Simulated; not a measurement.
## Ga₃Pt₂: a fit and a missing row

Ga₃Pt₂, P-3m1, a = 4.238 Å, c = 5.260 Å. The structure is a COD entry; whether it is the stable form wasn't checked. The program: r2SCAN, PAW, 500 eV, Γ-centred 12×12×8 mesh on 5 atoms, Gaussian smearing 0.10 eV; no spin polarisation. Shape and atoms are relaxed at each volume; pressure is positive in compression.

| V (Å³/atom) | P (GPa) |
| --- | --- |
| 14.400 | 27.29 |
| 14.891 | 18.41 |
| 15.382 | 11.07 |
| 15.873 | 5.01 |
| 16.364 | 0.01 |
| 16.855 | -4.10 |
| 17.346 | ? |
| 18.000 | -11.20 |

**Question.** Take V0 = 16.364 Å³/atom, count pressures from its P0 = 0.01 GPa, fit the third-order Birch–Murnaghan form to the other rows, and predict the missing pressure.

**Answer.** With the Eulerian strain f = ½[(V0/V)^(2/3) − 1] and y = (P − P0)/[3f(1 + 2f)^(5/2)], the form is the line y = B0 + 1.5 B0 (B0′ − 4) f. Rows (f, y): 0.04449, 165.2; 0.03245, 161.5; 0.02106, 157.9; 0.01026, 154.4; -0.00976, 147.5; -0.03077, 142.3. Means f = 0.01129, y = 154.80; Σ(Δf)² = 0.003859, ΣΔfΔy = 1.197; the slope is their ratio. y = 151.3 + 310.3 f GPa, so B0 = 151.3 GPa and B0′ = 4 + 2 × (310.3)/(3 × 151.3) = 5.37. At V = 17.346, f = -0.01905, y = 145.39 and P = -7.53 GPa. The run gave -7.53 GPa, the same to the digits shown.

Spin–orbit coupling is left out, which can shift energies with elements as heavy as these.

Wall times with 5 atoms in the input, where recorded: r2SCAN fixed-volume relaxation (7 runs), 48 s to 2.7 min each on one thread of AMD EPYC 9R45 (Zen 5); r2SCAN cell relaxation, 8.1 min on one thread of Arm Neoverse V1. This isn't a like-for-like benchmark. The hosts were shared with other jobs. The program was a development build.
